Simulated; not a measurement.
Y₃Sn: what symmetry allows forces and stress to be

```
CELL_PARAMETERS angstrom
0.00000 4.01686 4.01686
3.78610 0.00000 4.01686
3.78610 4.01686 0.00000
ATOMIC_POSITIONS crystal
Y 0.00617 0.99383 0.99383
Y 0.24924 0.25076 0.25076
Y 0.74924 0.75076 0.75076
Sn 0.49535 0.50465 0.50465
```

Theory: DFT PBE, scalar-relativistic, plane waves, PAW.

Plane waves to 420 eV, a k mesh through Γ of 8×8×8 on the computed 4-atom cell and Gaussian smearing (0.10 eV); no spin polarisation.

This distorted cell has space group I4mm, with 8 operations.

Task: Without a calculation: in which directions can each atom feel a force?

Result: A force must be left unchanged by every operation that keeps its atom in place, so it lies in the space that those operations leave fixed. Atoms that the group maps onto each other feel forces of one size.
```json
{"atom": "Y1", "site symmetry": "4mm", "operations at the site": "8", "equivalent to atom": "1", "allowed force (Cartesian)": "along (1.00, 0.00, 0.00)"}
{"atom": "Y2", "site symmetry": "2mm.", "operations at the site": "4", "equivalent to atom": "2", "allowed force (Cartesian)": "along (1.00, 0.00, 0.00)"}
{"atom": "Y3", "site symmetry": "2mm.", "operations at the site": "4", "equivalent to atom": "2", "allowed force (Cartesian)": "along (1.00, 0.00, 0.00)"}
{"atom": "Sn4", "site symmetry": "4mm", "operations at the site": "8", "equivalent to atom": "4", "allowed force (Cartesian)": "along (1.00, 0.00, 0.00)"}
```

That leaves 3 independent force components of 12, tied by 1 condition that the forces sum to zero, so 2 remain. A relaxation in this cell that keeps the symmetry moves the atoms in these directions alone.

Task: And the stress tensor?

Result: It must be invariant under the point group, which leaves 2 independent components: yz, xz, xy vanish; yy = zz.

Task: Do the computed values obey this?

Result: Yes. Forces (eV/Å):
```
Y1   0.103  0.000  0.000
Y2  -0.016  0.000  0.000
Y3  -0.016  0.000  0.000
Sn4 -0.071  0.000  0.000
```

Stress (GPa, compression positive, xx yy zz yz xz xy): -4.08 -2.80 -2.80 0.00 0.00 0.00. The program imposes the same operations on density, forces and stress, so this confirms the analysis and is no independent test of the calculation.

Timing: the PBE single point behind this (4 atoms in its input) took 13 s on one thread (processor not recorded). The program was a development build.
